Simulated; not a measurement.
**Does relaxation matter for the field gradients of CsZr2P3O12?**

Start: a structure deposited in the COD.

```cif
data_CsZr2P3O12
_symmetry_space_group_name_H-M 'R-3c:H'
_symmetry_Int_Tables_number 167
_cell_length_a 8.5758
_cell_length_b 8.5758
_cell_length_c 24.9061
_cell_angle_alpha 90.000
_cell_angle_beta 90.000
_cell_angle_gamma 120.000
loop_
_atom_site_label
_atom_site_type_symbol
_atom_site_symmetry_multiplicity
_atom_site_Wyckoff_symbol
_atom_site_fract_x
_atom_site_fract_y
_atom_site_fract_z
Cs Cs 6 b 0.0000 0.0000 0.5000
Zr Zr 12 c 0.0000 0.0000 0.6546
P P 18 e 0.3817 0.3333 0.0833
O13 O 36 f 0.8337 0.5453 0.0326
O25 O 36 f 0.9727 0.8003 0.0965
```

One atom of each set is listed; the run and its k-mesh use a cell of 36 atoms with edges of 9.67, 9.67, 9.67 Å.

Method: Kohn–Sham DFT, PBE, plane waves and PAW, scalar-relativistic, 420 eV cutoff, Γ-centred 3×3×3 k-points, Fermi–Dirac smearing 0.02 eV.

The largest force at the start is 2.7 eV/Å. Relaxing the ions at fixed cell moves them by 0.230 Å at most (atom 21, O) and 0.172 Å rms.

```tsv
site	moved (Å)	first shell before	first shell after	V_zz before (10²¹ V/m²)	η before
Cs	0.000	6 O at 2.89 Å	12 O at 3.07–3.45 Å	-20.5	0.00
Zr	0.031	6 O at 2.00–2.16 Å	6 O at 2.06–2.08 Å	-4.04	0.00
P	0.025	4 O at 1.52–1.54 Å	4 O at 1.54 Å	-1.62	0.40
O13	0.230	1 P at 1.54 Å, 1 Zr at 2.00 Å, angle 148°	1 P at 1.54 Å, 1 Zr at 2.08 Å, angle 141°	8.70	0.13
O25	0.187	1 P at 1.52 Å, 1 Zr at 2.16 Å, angle 151°	1 P at 1.54 Å, 1 Zr at 2.06 Å, angle 163°	8.86	0.02
```

Q: How do the gradients change?

A: 

```csv
site,V_zz after,η after,change of V_zz
Cs,-10.25,0.00,+10.29
Zr,-2.75,0.00,+1.29
P,-0.66,0.44,–
O13,8.98,0.08,+0.28
O25,9.28,0.08,+0.42
```

The largest change of V_zz along a kept axis is on Cs, from -20.5 to -10.25. In per cent, |V_zz| changes by -50 on Cs, -32 on Zr, +3 to +5 on O (all sites that start above 0.5, bar those whose gradient vanishes or changes sign or whose main axis turns by over 40°). On P the largest principal value lies along another axis in the second run, so the two V_zz can't be compared directly.

Without spin–orbit coupling (the program notes it for Cs and Zr) the gradients can shift by some per cent, and by up to a factor of two, as the program warns.
Before: At this cell the PBE pressure is 8 GPa, so with PBE the cell would grow if it were relaxed.
After: At this cell the principal stresses reach 6 GPa in size with PBE, which can matter for small gradients.

Timing: of two timed runs behind this (inputs of 36 atoms), the shorter needed 67 s of wall time and the longer 4 min, on one thread of Arm Neoverse V2. Launch command: `dft run input.yaml --threads 1 --pin off --max-ram 3072MiB --backend cpu --events-out ev --progress --plain --runs-dir out`. The hosts were shared, so the times are rough. The program was a development build.
